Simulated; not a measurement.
Input for the program (plane-wave DFT, PAW):

```yaml
crystal:
  lattice:
    - [2.3147369287, 1.3364139889, 8.0621280403]
    - [-2.3147369287, 1.3364139889, 8.0621280403]
    - [0.0, -2.6728279778, 8.0621280403]
  atoms:
    - { symbol: Tl, position: [0.0, 0.0, 0.0] }
    - { symbol: Bi, position: [0.5, 0.5, 0.5] }
    - { symbol: Te, position: [0.759334521, 0.759334521, 0.759334521] }
    - { symbol: Te, position: [0.240665479, 0.240665479, 0.240665479] }
basis:
  ecutwfc: 420
kpoints:
  mp_grid: { grid: [9, 9, 9] }
hamiltonian:
  xc: pbe
scf:
  occupations: { method: gaussian, width: 0.02 }
output:
  forces: true
  stress: true
  eigenvalues: true
relax:
  adjacent_minimum: "off"
  f_tol: 0.01
  max_steps: 30
  cell: { stress_tol: 0.1, fix: [volume] }
```

Command:
```bash
dft run input.yaml --threads 1 --pin off --max-ram 2560MiB --backend cpu --events-out ev --progress --plain --runs-dir out
```

These are results of DFT PBE, scalar-relativistic, plane waves, PAW, not measurements.

Abridged output (final results; tables in files aren't shown):

```
SCF 4 converged in 5 iterations: F = -37801.859031 eV  dr2 = 1.48e-11
SCF converged after 5 iterations
Free energy (F): -37801.859031 eV
Harris-Foulkes:  -37801.859031 eV  (|F-HF|=1.03e-9)
Internal energy: -37801.859031 eV  (E = F + TS)
E sigma→0 (E₀):  -37801.859031 eV
Fermi energy:    7.523006 eV
--- Per-component energies (eV) ---
  E_band       = -716.358138
  E_kinetic    = 991.707717
  E_local      = -5513.973931  (includes V_loc(G=0)·N_el)
  E_nonlocal   = 258.562883
  E_hartree    = 2678.669656
  E_xc         = -630.049059
  E_vxc        = -493.349444  (∫ρ·V_xc dr)
  E_paw        = -30150.289902  (= ΣΔE_a)
  E_vpaw       = -1316.643973  (= ΣTr[D̂ρ^β])
  E_aug_tail   = -0.000739  (compensation charges beyond the density's cutoff)
  E_ewald      = -5436.485655
  E_smearing   =  0.000000  (= −TS)
--- Forces (eV/Å), atoms counted from 1 ---
  atom   1  Tl     0.00000000     0.00000000     0.00000000
  atom   2  Bi     0.00000000     0.00000000     0.00000000
  atom   3  Te     0.00000000     0.00000000     0.00161195
  atom   4  Te     0.00000000     0.00000000    -0.00161195
--- Stress (GPa, compression-positive) ---
       -0.819417       0.000000       0.000000
        0.000000      -0.819417       0.000000
        0.000000       0.000000      -0.732602
  P = ⅓ Tr σ = -0.7905 GPa (-7.905 kbar)
--- Band table (eV; the first three rows and the last of 85) ---
  k-point 0: bands = ["-28.7922", "-28.7922", "-28.7922", "-28.7922", "-28.7854", "-28.7854", "-28.7848", "-28.7848", "-28.7811", "-28.7810", "-15.6473", "-15.6473", "-15.6455", "-15.6419", "-15.6419", "-5.0322", "-3.5475", "-3.5475", "-3.5165", "-3.5110", "-3.5110", "-3.0737", "-1.3680", "2.1812", "5.7668", "5.7668", "5.8774", "6.5377", "6.5377", "7.2286", "7.7517", "8.6272", "8.6272", "11.6964", "11.8976", "11.8976"]
  k-point 1: bands = ["-28.7922", "-28.7921", "-28.7921", "-28.7921", "-28.7854", "-28.7854", "-28.7848", "-28.7848", "-28.7811", "-28.7809", "-15.6477", "-15.6465", "-15.6450", "-15.6423", "-15.6419", "-4.9430", "-3.5701", "-3.5432", "-3.5226", "-3.5138", "-3.5115", "-3.0022", "-1.4202", "2.0726", "5.3928", "5.5554", "5.8298", "6.2829", "6.5190", "6.8432", "8.3738", "8.8565", "9.2768", "11.0663", "11.5724", "11.7409"]
  k-point 2: bands = ["-28.7922", "-28.7921", "-28.7920", "-28.7919", "-28.7854", "-28.7854", "-28.7849", "-28.7848", "-28.7810", "-28.7808", "-15.6492", "-15.6447", "-15.6440", "-15.6430", "-15.6419", "-4.6840", "-3.6181", "-3.5335", "-3.5303", "-3.5112", "-3.5060", "-2.8559", "-1.6188", "1.9401", "4.3284", "5.1649", "5.6178", "6.2599", "6.3989", "6.8120", "8.9515", "9.1124", "9.3544", "11.1810", "11.5009", "11.6409"]
  k-point 84: bands = ["-28.7922", "-28.7921", "-28.7921", "-28.7921", "-28.7854", "-28.7854", "-28.7849", "-28.7848", "-28.7810", "-28.7809", "-15.6477", "-15.6465", "-15.6450", "-15.6423", "-15.6419", "-4.9061", "-3.5505", "-3.5432", "-3.5303", "-3.5132", "-3.5115", "-3.2070", "-1.1363", "1.9097", "5.0626", "5.5091", "5.7827", "6.5954", "6.6656", "7.2268", "8.4951", "8.6576", "8.8968", "11.0415", "11.3823", "11.4572"]
--- Relaxed structure (3 steps of the walk, 3 accepted, 1 SCFs on fresh bases) ---
  F+E_penalty+E_count = -37801.85903100 eV   max|allowed force component| = 1.612e-3 eV/Å   (the final SCF, on the basis selected at the relaxed cell)
  cell:  # Å, volume = 149.6386 Å³
    - [2.31313607, 1.33548973, 8.07329105]
    - [-2.31313607, 1.33548973, 8.07329105]
    - [0.0, -2.67097946, 8.07329105]
  atoms:
    - { symbol: Tl, position: [0.0, 0.0, 0.0] }
    - { symbol: Bi, position: [0.5, 0.5, 0.5] }
    - { symbol: Te, position: [0.76041756, 0.76041756, 0.76041756] }
    - { symbol: Te, position: [0.23958243, 0.23958243, 0.23958243] }
```

The relaxation met its thresholds.

It took 120 s on 1 thread of Intel(R) Xeon(R) Platinum 8259CL CPU @ 2.50GHz (Skylake/Cascade Lake), with other jobs on the host, peak memory 0.71 GiB.

Spin–orbit coupling is left out, which can shift energies with elements as heavy as these.